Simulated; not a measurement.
## Swapping elements in the structure of Sr

Theory: DFT PBEsol, scalar-relativistic, plane waves, PAW. Run with 420 eV cutoff, 12×12×12 k-mesh, Gaussian smearing of 0.10 eV, no spin polarisation.

The relaxed crystal:

Space group Fm-3m (No. 225). a = 5.916 Å, b = 5.916 Å, c = 5.916 Å, α = 90.00°, β = 90.00°, γ = 90.00°
```json
{"atom": "Sr", "site": "4a", "symmetry": "m-3m", "x": "0.0000", "y": "0.0000", "z": "0.0000"}
```

Each substitution replaces an element on all its sites; cell and atoms are then relaxed within the symmetry of the start. The crystals needn't be the stable forms of their compositions. Mesh and smearing follow each crystal's size and gap, and collinear spin was kept, from parallel moments, in Co alone; the others ran without spin polarisation.

Task: Give the relaxed structure after Sr→Zn.

Result:
Space group Fm-3m (No. 225). a = 3.838 Å, b = 3.838 Å, c = 3.838 Å, α = 90.00°, β = 90.00°, γ = 90.00°
```
atom site symmetry x y z
  Zn    4a m-3m  0.0000  0.0000  0.0000
```
It takes space group Fm-3m (No. 225, cubic). The conventional cell has a = 3.838 Å, b = 3.838 Å, c = 3.838 Å, α = 90.00°, β = 90.00°, γ = 90.00°. Zn (site symmetry m-3m) has 12 Zn at 2.71 Å as nearest neighbours.

Task: Give the relaxed structure after Sr→Cd.

Result:
Space group Fm-3m (No. 225). a = 4.380 Å, b = 4.380 Å, c = 4.380 Å, α = 90.00°, β = 90.00°, γ = 90.00°
```tsv
atom	site	symmetry	x	y	z
Cd	4a	m-3m	0.0000	0.0000	0.0000
```
The structure is cubic, space group Fm-3m (No. 225). Conventional cell: a = 4.380 Å, b = 4.380 Å, c = 4.380 Å, α = 90.00°, β = 90.00°, γ = 90.00°. Cd (site symmetry m-3m) is surrounded by 12 Cd at 3.10 Å.

Time and hardware: 7 of the runs behind this (PBEsol cell relaxation) needed 1.5 to 9.5 s of wall time each (median 2.7 s), on 1 to 4 threads of AMD EPYC 9R45 (Zen 5) or Arm Neoverse V1. Launch command of the longest: `dft run input.yaml --threads 1 --pin off --max-ram 2560MiB --backend cpu --events-out ev --progress --plain --runs-dir out`. The hosts were shared, so the times are rough. The program was a development build.
